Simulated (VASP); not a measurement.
Runs of VASP 6.6.1 on TiPd. Symmetry: Pm-3m, No. 221, cubic system. Conventional cell: a = 3.180 Å, b = 3.180 Å, c = 3.180 Å, α = 90.00°, β = 90.00°, γ = 90.00°. Pd (site symmetry m-3m) is surrounded by 8 Ti at 2.75 Å. Ti (site symmetry m-3m) is surrounded by 8 Pd at 2.75 Å. 

```csv
task,level,potentials or basis,U,cell,cutoff (eV),smearing,target pressure,other keys,gap on the mesh (eV),pressure (GPa)
single point,RPBE,"VASP PAW PBE potentials, release 64 (Pd, Ti)",-,as given,500,gaussian 0.02 eV,-,-,none,(a)
relaxation of cell and atoms,revPBE+D2+U,"VASP PAW PBE potentials, release 54 (Pd, Ti)","Pd d U = 8 eV, Ti d U = 1 eV","relaxed to 5 GPa from: atoms moved at random, drawn with an rms of 0.02 Å",580,methfessel-paxton 0.2 eV,5 GPa,IBRION = 2; POTIM = 0.8; PSTRESS = 50,none,5.2
electron localisation function,r2SCAN,"VASP PAW PBE potentials, release 64 (Pd, Ti_pv)",-,as given,520,methfessel-paxton 0.1 eV,-,ISYM = 1,none,-3.2
relaxation of cell and atoms,rev-vdW-DF2,"VASP PAW PBE potentials, release 64 (Pd, Ti)",-,relaxed,580,methfessel-paxton 0.2 eV,-,-,none,0.0
```

Alike in all rows: no spin polarisation; k mesh 8 × 8 × 8.

Estimate the missing entries.

(a) 2.0.

Caveats: the PAW data sets were made with another functional, which shifts forces and pressure a little; atom-pairwise D2, TS and ULG terms overbind metals (some runs); the cell is relaxed towards a set pressure, so the enthalpy falls and the energy may rise (some runs); U without spin polarisation on a metal has little footing (some runs); pairwise dispersion overbinds metals, which lowers pressure and volume (some runs); the U is typed as a test and isn't derived for this compound (some runs).

A k mesh can miss the band edges, and the runs leave out spin-orbit coupling on Pd.

A gap of «none» marks a metal or a gap under the smearing width.

The runs don't all hold the same shells in valence.

Runs at the PBE level aren't shown here.

Run times: 4 timed runs behind this (inputs of 2 atoms) needed 24 s to 10 min of wall time each, on one MPI rank of AMD EPYC 7R43 (Zen 3). Of these: RPBE single point, 24 s; rev-vdW-DF2 cell relaxation, 3.8 min; revPBE+D2+U cell relaxation, 10 min. Launch command of the longest: `mpirun -np 1 vasp_std > vasp.out`. This isn't a like-for-like benchmark. The hosts were shared, so the times are rough.
